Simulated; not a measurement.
The cell is COD entry 1523145, as deposited and not checked against the literature; nothing was relaxed. It is an old determination, and later ones may differ.

MgTl: DFT, PBE, all-electron PAW with datasets made for the crystal, scalar-relativistic.

```yaml
crystal:
  lattice:
    - [3.635, 0.0, 0.0]
    - [0.0, 3.635, 0.0]
    - [0.0, 0.0, 3.635]
  atoms:
    - { symbol: Mg, position: [0.0, 0.0, 0.0] }
    - { symbol: Tl, position: [0.5, 0.5, 0.5] }
kpoints:
  mp_grid: { grid: [9, 9, 9] }
  band_path:
    path:
      - [0.0, 0.0, 0.0]
      - [0.0, 0.5, 0.0]
      - [0.5, 0.5, 0.0]
      - [0.0, 0.0, 0.0]
      - [0.5, 0.5, 0.5]
      - [0.0, 0.5, 0.0]
      - [0.5, 0.5, 0.5]
      - [0.5, 0.5, 0.0]
    npoints: 8
scf:
  occupations: { method: fermi_dirac, width: 0.05 }
hamiltonian:
  xc: pbe
  pseudopotentials: { kind: all_electron, datasets: crystal }
output:
  forces: true
  stress: true
  eigenvalues: true
  efg: { contact_densities: true }
```

Output:

```
hamiltonian.pseudopotentials.datasets: crystal makes datasets for this crystal and solves the spheres of its atoms anew in each pass: cutoff 240.0 eV, the density's 960.0 eV; for an error of 0.50 meV an atom under PBE, 1.0 meV for the cell; an energy difference from a run of another recipe may be off by several times the error for the cell, under r2SCAN by more, where some 0.1 meV an atom stays at smaller errors; Mg in spheres of 1.376 Å, 2 of its electrons in bands; Tl in spheres of 1.376 Å, 13 of its electrons in bands
band count auto-derived: 14 (N_el = 15.0; filled up to band 8; 12 by the electrons, moments and atoms)
Tl: output.efg is read without spin–orbit coupling, which moves field gradients at and beside such atoms by some per cent and up to a factor of two; PAW files take it under magnetization.noncollinear and magnetization.spin_orbit
Engine: dft
Pseudopotentials: kind: all_electron
Pseudopotential: Mg, paw, valence charge 2, recommended cutoff 240 eV (normal), Koelling and Harmon's equation, gaussian nucleus
Pseudopotential: Tl, paw, valence charge 13, recommended cutoff 240 eV (normal), Koelling and Harmon's equation, gaussian nucleus
Functional definition: PBE
  parameter kappa = 0.804
  parameter beta = 0.06672455060314922
  exchange = pbe_x(kappa = kappa, mu = beta*pi^2/3)
  correlation = pbe_c(beta = beta)
Crystal: 2 atoms, lattice volume = 48.030 Å³
Basis set: ecut = 240 eV, 437 PW (Γ), exchange–correlation on 40×40×40 points (8 copies of the dense FFT grid, shifted against one another)
Bands: 14, of which v1, the nominal top of the filled ones, is band 8 counted from 1 (7 counted from 0)
Symmetry: 48 space group operations
Space group: Pm-3m (ITA 221), of the structure as read, at distance tolerance 3.6e-5 Å
k-points: 35 of 729
Non-local potential: Mg, projectors of the file, l = 0: 1, l = 1: 1
Non-local potential: Tl, projectors of the file, l = 0: 1, l = 1: 1, l = 2: 2
PAW form: soft (Blöchl's): semilocal exchange-correlation on the pseudo side does not see the compensation charge
PAW one-centre angular grid: Mg, 110 points (default); XC on its mesh's 2015 points in the sphere
PAW one-centre angular grid: Tl, 590 points (default); XC on its mesh's 1811 points in the sphere
Initial density: superposition of atomic densities (neutral atoms: chi_scale 0, normalization atom)
Initial wavefunctions: pseudopotential atomic-orbital guess
Functional: x = pbe(κ = 0.804, μ = 0.2195149727645171), c = pbe(β = 0.06672455060314922)
iter 1 solved again at ethr=2.10e-3 eV; its pass at ethr=1.00e-1 eV (dr2=3.16e-1 eV) is discarded
SCF iter   1: F=—  HF=-556227.796359 eV  |F-HF|=—  |Δ(HF+E_count)|=         —  Δρ=2.26e-2  dr2=3.11e-1  ethr=2.10e-3  ⟨swp⟩=3.9  Hψ=3038  notcnv=0
preconditioner: auto → none  [insulator: Δε(μ)=0.118 eV  Ē_g=15.036 eV  σ=0.050 eV  W_gap=0.52  n_scr=6 (ndim 8)  ℏωp=20.8 eV  f_vac=0.007  D(μ)=1.04/eV (n_scr^D=6)  ε∞_Penn≈2.9]
SCF iter   2: F=—  HF=-556227.694298 eV  |F-HF|=—  |Δ(HF+E_count)|=   1.02e-1  Δρ=7.88e-3  dr2=4.27e-2  ethr=2.07e-3  ⟨swp⟩=2.0  Hψ=980  notcnv=0
iter 3 solved again at ethr=8.89e-6 eV; its pass at ethr=2.85e-4 eV (dr2=1.33e-3 eV) is discarded
SCF iter   3: F=—  HF=-556227.682124 eV  |F-HF|=—  |Δ(HF+E_count)|=   1.22e-2  Δρ=1.39e-3  dr2=1.32e-3  ethr=8.89e-6  ⟨swp⟩=2.2  Hψ=2594  notcnv=0  defer=5
SCF iter   4: F=—  HF=-556227.681742 eV  |F-HF|=—  |Δ(HF+E_count)|=   3.82e-4  Δρ=5.58e-4  dr2=1.02e-4  ethr=8.78e-6  ⟨swp⟩=3.1  Hψ=958  notcnv=0  defer=1
SCF iter   5: F=—  HF=-556227.681742 eV  |F-HF|=—  |Δ(HF+E_count)|=   3.01e-7  Δρ=1.53e-4  dr2=8.17e-6  ethr=6.78e-7  ⟨swp⟩=3.0  Hψ=841  notcnv=0
SCF iter   6: F=—  HF=-556227.681740 eV  |F-HF|=—  |Δ(HF+E_count)|=   1.75e-6  Δρ=3.20e-5  dr2=2.64e-7  ethr=5.45e-8  ⟨swp⟩=3.0  Hψ=897  notcnv=0
SCF iter   7: F=-556227.681741 eV  HF=-556227.681741 eV  |F-HF|=1.05e-9  |Δ(HF+E_count)|=   1.58e-7  Δρ=1.46e-6  dr2=1.39e-9  ethr=1.76e-9  ⟨swp⟩=3.0  Hψ=846  notcnv=0
SCF 1 converged in 7 iterations: F = -556227.681741 eV  dr2 = 1.39e-9
  Residual-converged pass: ⟨swp⟩=2.4  Hψ=766  notcnv=0  max |occ|·‖R‖ = 5.2e-6 eV (tolerance 5.3e-6 eV)  dr2=1.50e-9  dr2_onsite=6.81e-9  max |Δocc| = 3.1e-10
  greatest PAW one-centre occupation: 0.959 electrons in one spin orbital (limit 2), on the Tl atom at site 1 (counted from 0), in its partial waves of l = 2
NSCF: frozen V_eff on 57 k-points
SCF converged after 7 iterations
Free energy (F): -556227.681741 eV
Harris-Foulkes:  -556227.681741 eV  (|F-HF|=1.05e-9)
Internal energy: -556227.672828 eV  (E = F + TS)
E sigma→0 (E₀):  -556227.677285 eV
Entropy (-TS):   -0.008912 eV (-4.456 meV/atom)
Past the cutoff: the bands carry plane waves up to 1.75 times it, of which those up to 1.5 times it add -0.000352 eV an atom, each by itself; the spheres take 0.000551 eV an atom off the energy for waves past 1.75 times it
By the cutoff:   a pressure is off by up to 0.008 GPa (1.2 times the spheres' own share and the shells' term, over an atom's volume, and 0.004 GPa: a bound that held against runs at twice the plane waves)
Past the cutoffs: a stress includes 0.0020 GPa for waves and charges beyond them, in addition to the slope of what the spheres take
In the spheres:  the bands' charges fall short by 1.5e-6 e at most (sound up to 1e-3)
Fermi energy:    12.360513 eV
--- Per-component energies (eV) ---
  The terms above E_closure are by the made datasets' own strengths, without shells solved beside the bands.
--- Forces (eV/Å), atoms counted from 1 ---
  atom   1  Mg    -0.00000000     0.00000000     0.00000000
  atom   2  Tl     0.00000000    -0.00000000    -0.00000000
  max |Σ_I F_I| component: 4.16e-29 eV/Å
--- Stress (GPa, compression-positive) ---
        1.514015      -0.000000       0.000000
       -0.000000       1.514015       0.000000
        0.000000       0.000000       1.514015
  P = ⅓ Tr σ = 1.5140 GPa (15.140 kbar)
--- PAW observables at the nuclei: V_zz in 10²¹ V/m², potentials from the cell's mean, atoms counted from 1 ---
  atom   1  Mg V_zz =    -0.000000   η = 0.0000   by run symmetry: forbidden
            electrostatic potential = -1104.724827 V   contact ρ = 7804.518075 e/Å³
  atom   2  Tl V_zz =    +0.000000   η = 0.0000   by run symmetry: forbidden
            electrostatic potential = -17132.369209 V   contact ρ = 15273704.868466 e/Å³
--- Band table (eV; the first three rows and the last of 35) ---
  k-point 0: bands = ["0.5192", "0.5192", "0.8698", "0.8698", "0.8698", "2.7304", "14.7423", "14.7423", "14.7423", "15.7251", "17.5597", "17.5597"]
  k-point 1: bands = ["0.5232", "0.5533", "0.8544", "0.8544", "0.8714", "2.8749", "13.0354", "14.9061", "14.9061", "16.3821", "17.6241", "18.9383"]
  k-point 2: bands = ["0.5333", "0.6352", "0.8159", "0.8159", "0.8756", "3.3112", "10.9178", "15.3794", "15.3794", "16.8322", "17.8082", "21.5842"]
  k-point 34: bands = ["0.5730", "0.5769", "0.5769", "1.0517", "1.0517", "8.3292", "11.8526", "11.9875", "11.9875", "14.0547", "14.6296", "14.6296"]
```

Timing: the run behind this (2 atoms in its input) took 8.7 s (wall time) on one thread (processor not recorded). The program was a development build.
